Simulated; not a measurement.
**Te2Mo: from supercell energies to defect levels (Br on the Te site)**

Level of theory: DFT PBE, scalar-relativistic, plane waves, PAW. Run with 420 eV cutoff, 2×2×2 k-mesh, shifted by half a step, Gaussian smearing of 0.01 eV, collinear spin in charge 0 alone.

Host crystal, relaxed:

```yaml
crystal:
  lattice:
    - [3.55666, 0.00000, 0.00000]
    - [-1.77833, 3.08016, 0.00000]
    - [0.00000, 0.00000, 15.33161]
  atoms:
    - { symbol: Te, position: [0.33333, 0.66667, 0.63207] }
    - { symbol: Te, position: [0.66667, 0.33333, 0.13207] }
    - { symbol: Te, position: [0.66667, 0.33333, 0.36793] }
    - { symbol: Te, position: [0.33333, 0.66667, 0.86793] }
    - { symbol: Mo, position: [0.33333, 0.66667, 0.25000] }
    - { symbol: Mo, position: [0.66667, 0.33333, 0.75000] }
```

The Br on the Te site was set at (0.333, 0.667, 0.632) of the host cell, in a supercell of 66 sites (1848 Å³), relaxed at fixed cell in each charge q, from a start with the atoms near it displaced at random. The host's Kohn–Sham gap is 0.97 eV and its static dielectric constant 15.4 (mean). For each charge: the supercell's free energy over the neutral one with q electrons exchanged at the valence band top, F(q) − F(0) + qE_v; the image-charge term; and the term that aligns the potential far from the defect with the host's.

Spin-orbit coupling is left out, which matters for the bands and energies of heavy elements.

| q | F(q) − F(0) + qE_v (eV) | image charge (eV) | alignment (eV) |
| --- | --- | --- | --- |
| +1 | -0.824 | 0.073 | -0.014 |
| 0 | 0.000 | 0.000 | 0.000 |

Problem. Add the terms and find the levels between neighbouring charges, ε(q/q′) = [A(q′) − A(q)]/(q − q′), with and without the two corrections.

Solution. A(q): -0.765 eV for +1, 0.000 eV for 0.
| level | corrected (eV over E_v) | uncorrected (eV) |
| --- | --- | --- |
| (+1/0) | 0.76 | 0.82 |

As a check, a point charge in a simple cubic cell of this volume has q²αe²/(2εL) = 0.108 q² eV (e² = 14.40 eV Å, α = 2.837, L = 12.27 Å); the shape of the real cell and the anisotropy of ε can change it somewhat. The term grows as q², so it pushes donor levels down and acceptor levels up. The program doubts the alignment for q = +1, so levels beside it are uncertain by about that term.

Problem. Which of these charges is lowest with the Fermi level at the valence band top, at mid-gap and at the conduction band bottom?

Solution. The line A(q) + qE_F that lies lowest gives the charge: +1 at E_F = 0.00 eV, +1 at E_F = 0.48 eV, 0 at E_F = 0.97 eV. In charge 0 the cell has partly filled levels, from a carrier spread over the host's bands, a defect level that the small cell broadens into a band, or a degenerate defect level, so the levels beside it are doubtful. Charges beyond those computed could lie lower near the band edges.

Problem. The neutral defect forms at 0.80 eV with atoms taken from and returned to the elements. What are the formation energies at those three Fermi levels, and what share of sites would hold the defect at 1200 K with E_F at mid-gap, if the host still stood at that temperature?

Solution. E_f = E_f(0) + A(q) + qE_F = 0.03, 0.51, 0.80 eV. In the dilute limit the share is exp(−E_f/k_BT) = exp(−0.514/0.1034) = 6.9×10⁻³, leaving out degeneracy and vibrational entropy. Both elements stand at their elemental potentials, a limit that the host or competing compounds often put out of reach. The small cell and the narrow Kohn–Sham gap leave errors of tenths of an eV or more, which change the share by orders of magnitude.

Cost: 3 runs of about 4.9 core-hours in all, on Intel Xeon 6975P-C (Granite Rapids) (shared hosts).